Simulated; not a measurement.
The system is HfMo2.

```
Hf Mo
1.0
     0.00000    2.40547    6.78222
     1.61776    0.00000    6.78222
     1.61776    2.40547    0.00000
Hf Mo
1 2
Direct
  0.00000 0.00000 0.00000
  0.67449 0.67449 0.32551
  0.32551 0.32551 0.67449
```

The cell comes from a database or a generator and needn't be the stable form of this composition.

* Program: an electronic-structure code
* Task: single point
* Functional: PBE
* Potentials or basis: built-in PAW
* Cutoff: 420 eV (not typed: the program's choice for these potentials)
* k mesh: 10 × 10 × 10
* Occupations: fermi-dirac, width 0.05 eV
* Spin: no spin polarisation

On this cell: pressure -0.6 GPa; largest force 0.020 eV/Å; band gap on the k mesh none (metal or under the smearing width).

The same run follows on a disturbed copy (atoms moved at random, drawn with an rms of 0.05 Å):

```xyz
3
Lattice="0.0000 2.4055 6.7822 1.6178 0.0000 6.7822 1.6178 2.4055 0.0000" Properties=species:S:1:pos:R:3 pbc="T T T"
Hf   -0.0408    0.0360    0.0399
Mo    1.6047    2.3998    9.1172
Mo    1.6464    2.3970    4.3874
```

Q: What changes?

A: The energy (extrapolated to zero smearing) moves by +10.6 meV/atom; pressure -0.4 GPa; largest force 0.624 eV/Å; band gap on the k mesh none (metal or under the smearing width).

Forces on the atoms (eV/Å):
```
Hf   0.220 -0.142 -0.566
Mo   0.052  0.072  0.362
Mo  -0.272  0.070  0.204
```

Stress tensor (GPa, compression positive):
```
-0.03  0.06 -0.14
 0.06 -1.09  0.10
-0.14  0.10 -0.06
```

Run times: of two timed runs behind this (PBE single point; inputs of 3 atoms), the shorter took 18 s of wall time and the longer 84 s, on 2 threads of Intel Xeon at 2.5 GHz (Skylake/Cascade Lake). Launch command: `dft run input.yaml --threads 2 --pin off --max-ram 5120MiB --backend cpu --events-out ev --progress --plain --runs-dir out`. The hosts were shared with other jobs. The program was a development build.
